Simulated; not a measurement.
# V on a Hf site in HfSiO4

Level of theory: PBEsol, collinear spin, scalar-relativistic; plane waves to 420 eV (PAW set soft_2), k-mesh 2×2×2.

The relaxed host crystal (Kohn–Sham gap 5.37 eV over the whole zone):

```xyz
12
Lattice="-3.2910 3.2910 2.9831 3.2910 -3.2910 2.9831 3.2910 3.2910 -2.9831" Properties=species:S:1:pos:R:3 pbc="T T T"
Hf    0.0000    0.0000    0.0000
Hf    0.0000    3.2910    1.4915
Si    3.2910    0.0000    1.4915
Si    0.0000    0.0000    2.9831
O     3.2910    2.0747   -1.0851
O     4.5073    0.0000    0.4064
O     2.0747    0.0000    0.4064
O     0.0000    1.2163    1.8980
O     2.0747    3.2910    1.0851
O     3.2910    1.2163    2.5766
O     3.2910   -1.2163    2.5766
O     1.2163    0.0000    4.0682
```

Supercell of 36 atoms, rows of the matrix [[1,0,1],[0,-1,-1],[1,2,0]] times the cell vectors; V on a Hf site at (0.000, 0.000, 0.000) in fractions of the cell above. Atoms are relaxed at the host's cell; charged cells sit in a uniform background. The cell loses 1 of its 6 Hf, so this is a heavily doped crystal.

The defect was relaxed in the charges +1, 0. Distances from the V atom (Å), by shell of the perfect crystal:

| shell | perfect crystal | state A | state B |
| --- | --- | --- | --- |
| 4 O | 2.11 | 2.07 | 2.10 |
| 4 O | 2.25 | 2.12 | 2.15 |
| 2 Si | 2.98 | 2.93 | 2.93 |

| state | moment of the cell (μB) | moment on V (μB) | gap of the cell on the mesh (eV) | carriers |
| --- | --- | --- | --- | --- |
| A | 0.00 | 0.00 | 0.92 | none in the bands |
| B | 1.00 | 0.88 | 0.62 | none in the bands |

On this mesh the host's own supercell has a gap of 5.38 eV.

**Question.** Which state has which charge?

**Answer.** A has charge +1; B has charge 0.

Formation energy of the neutral defect: 5.72 eV, taking atoms from and to the elements' standard states (no corrections for gases), so it belongs to those chemical potentials alone.

Relaxed cell at charge 0:

```
HfSiO4 V_Hf charge 0
1.0
     0.0000    6.5820    0.0000
    -6.5820    0.0000    0.0000
     3.2910   -3.2910    8.9492
V Hf Si O
1 5 6 24
Direct
  0.6667 0.6667 0.3333
  0.3336 0.3336 0.6673
  0.9997 0.9997 0.9994
  0.5859 0.0859 0.1718
  0.2474 0.7474 0.4949
  0.9167 0.4167 0.8333
  0.0834 0.5834 0.1668
  0.7499 0.2499 0.4999
  0.4167 0.9167 0.8333
  0.5030 0.5030 0.0059
  0.1667 0.1667 0.3333
  0.8304 0.8304 0.6607
  0.2576 0.4415 0.8830
  0.9217 0.1059 0.2118
  0.5874 0.7671 0.5341
  0.0222 0.3373 0.0443
  0.6895 0.0020 0.3790
  0.3555 0.6716 0.7111
  0.0222 0.7070 0.0443
  0.6895 0.3770 0.3790
  0.3555 0.0395 0.7111
  0.2901 0.1059 0.2118
  0.9467 0.7671 0.5341
  0.6254 0.4415 0.8830
  0.5663 0.7459 0.1325
  0.2274 0.4116 0.4549
  0.8918 0.0758 0.7837
  0.3314 0.6438 0.2877
  0.9960 0.3112 0.6223
  0.6617 0.9778 0.9556
  0.9563 0.6438 0.2877
  0.6263 0.3112 0.6223
  0.2938 0.9778 0.9556
  0.2274 0.0432 0.4549
  0.8918 0.7079 0.7837
  0.5663 0.3866 0.1325
```

Caveats: at charge +1: net starting moment lost; semilocal functionals make gaps too small, which shifts levels too; small supercell, so energies and levels can be off by tenths of an eV; the atoms kept the symmetry of the start, so a distorted state could lie lower.

Run times: 6 of the runs behind this took 2.2 to 60 s of wall time each (median 18 s), on 8 threads of AMD EPYC 9B14 (Zen 4). Of these: PBEsol single point (36 atoms), 2.2 s; PBEsol cell relaxation (12 atoms), 14 s; PBEsol relaxation (2 runs, 36 atoms), 23 to 29 s each; PBEsol phonon run, 60 s. Launch command: `dft run input.yaml --threads 8 --pin off --max-ram 16384MiB --backend cpu --events-out ev --progress --plain --runs-dir out`. The times give a sense of scale, and aren't a controlled comparison. The machines were shared, so the times are rough. The program was a development build.
